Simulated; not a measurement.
# CuCl: one input, then a changed one

Structure from Materials Project entry mp-571386 (possibly hypothetical), not relaxed further. The listed cell was then made from it by scaling, straining or moving an atom.

First run: DFT, r2SCAN, all-electron PAW with datasets made for the crystal, scalar-relativistic.

Command: `dft run input.yaml --threads 1 --pin off --max-ram 2048MiB --backend cpu --events-out ev --progress --plain --runs-dir out` The run took 5 s on 1 thread of Intel(R) Xeon(R) 6975P-C (Granite Rapids), on a shared host, peak memory 0.56 GiB.

```yaml
crystal:
  lattice:
    - [0.0, 2.6060263736, 2.6060263736]
    - [2.6060263736, 0.0, 2.6060263736]
    - [2.6060263736, 2.6060263736, 0.0]
  atoms:
    - { symbol: Cu, position: [0.0, 0.0, 0.0] }
    - { symbol: Cl, position: [0.5, 0.5, 0.5] }
kpoints:
  mp_grid: { grid: [9, 9, 9] }
scf:
  occupations: { method: fermi_dirac, width: 0.02 }
hamiltonian:
  xc: r2scan
  pseudopotentials: { kind: all_electron, datasets: crystal }
output:
  forces: true
  stress: true
  eigenvalues: true
  efg: { contact_densities: true }
```

Result: converged; pressure -4.26 GPa; gap on the k mesh 0.70 eV (the mesh can miss the band edges); 9 SCF iterations.

The input is then changed:

```diff
@@ -7,8 +7,10 @@
     - { symbol: Cu, position: [0.0, 0.0, 0.0] }
     - { symbol: Cl, position: [0.5, 0.5, 0.5] }
+  symmetry: { detect: false }
 kpoints:
   mp_grid: { grid: [9, 9, 9] }
 scf:
   occupations: { method: fermi_dirac, width: 0.02 }
+  algorithm: direct_min
 hamiltonian:
   xc: r2scan
```

(1) Predict the outcome of the changed run.

## Answers

(1) It was refused before any iteration. The program says:
```
Error: hamiltonian.pseudopotentials.datasets: crystal, beside a feature not held to (scf.algorithm: direct_min / scf.convergence.dm_fallback; scf.algorithm: direct_min) — the datasets of this kind: all_electron run are made for its crystal, and no such run has been held to what stands beside, or a reason given rules it out; change each as told or leave it out, or set another kind (and leave the keys of all_electron out)
```
